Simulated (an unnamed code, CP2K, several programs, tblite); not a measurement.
Energy against volume for a 2-atom cell of KF started from a crystallographic database, at fixed shape and fractional coordinates, computed by several methods (PBE and r2SCAN, where shown, with plane waves in the unnamed code); the cell shown is that of r2SCAN. The symmetry is Fm-3m (No. 225, cubic); a = 5.318 Å in the conventional setting, 18.80 Å³ an atom. Around K lie 6 F at 2.66 Å; around F lie 6 K at 2.66 Å. The values are computed, spin-unpolarised, and not measurements. Energies count from each curve's lowest point; fits are third-order Birch-Murnaghan.

```cif
data_structure
_symmetry_space_group_name_H-M 'Fm-3m'
_symmetry_Int_Tables_number 225
_cell_length_a 5.3179
_cell_length_b 5.3179
_cell_length_c 5.3179
_cell_angle_alpha 90.000
_cell_angle_beta 90.000
_cell_angle_gamma 90.000
_cell_volume 150.39
loop_
_atom_site_label
_atom_site_type_symbol
_atom_site_symmetry_multiplicity
_atom_site_Wyckoff_symbol
_atom_site_fract_x
_atom_site_fract_y
_atom_site_fract_z
_atom_site_occupancy
K1 K 4 a 0.00000 0.00000 0.00000 1
F1 F 4 b 0.50000 0.00000 0.00000 1
```

Question: PBE, on the shape of its own relaxed cell, gives

| V (Å³/atom) | E (meV/atom) |
| --- | --- |
| 18.695 | 7.62 |
| 19.292 | 1.86 |
| 19.889 | 0.00 |
| 20.485 | 1.49 |
| 21.082 | 5.54 |

What equilibrium volume and bulk modulus follow?

Answer: V₀ = 19.90 Å³ an atom and B₀ = 29 GPa.

GFN2-xTB (tblite), on the shape of the cell shown, as a cluster of 64 atoms at the zone centre:
```
V (Å³/atom)  E (meV/atom)
     16.543        506.22
     17.671        346.13
     18.799        212.57
     19.927         99.17
     21.055          0.00
```
This method gives a far smaller gap than DFT, or none.
The lowest point is an end point, so the minimum isn't bracketed.

r2SCAN, on the shape of its own relaxed cell:
```csv
V (Å³/atom),E (meV/atom)
17.671,8.48
18.235,2.00
18.799,0.00
19.363,1.73
19.927,6.60
```
V₀ = 18.80 Å³ an atom and B₀ = 35 GPa.

light PBE (260 eV, its own mesh), on the shape of the cell shown:
```
V (Å³/atom)  E (meV/atom)
     17.295         77.70
     18.047          0.00
     18.799          3.73
     19.551         80.74
     20.303         37.76
     21.055         10.16
```
The points scatter about a smooth fit, as a low cutoff and a light mesh can make them, so no fit is quoted.

PBE/SZV (CP2K), on the shape of the cell shown:
```tsv
V (Å³/atom)	E (meV/atom)
16.543	193.15
17.671	102.73
18.799	45.96
19.927	14.34
21.055	0.00
```
The lowest point is an end point, so the minimum isn't bracketed.

Wall-clock times, where recorded: PBE single point in the unnamed code (11 runs, 2 atoms), 0.23 to 0.49 s each on 2 threads; r2SCAN single point in the unnamed code (5 runs, 2 atoms), 1.2 to 1.4 s each on 2 threads. They ran on Arm Neoverse V2. The times give a sense of scale. The hosts were shared, and the unnamed code was a development build.
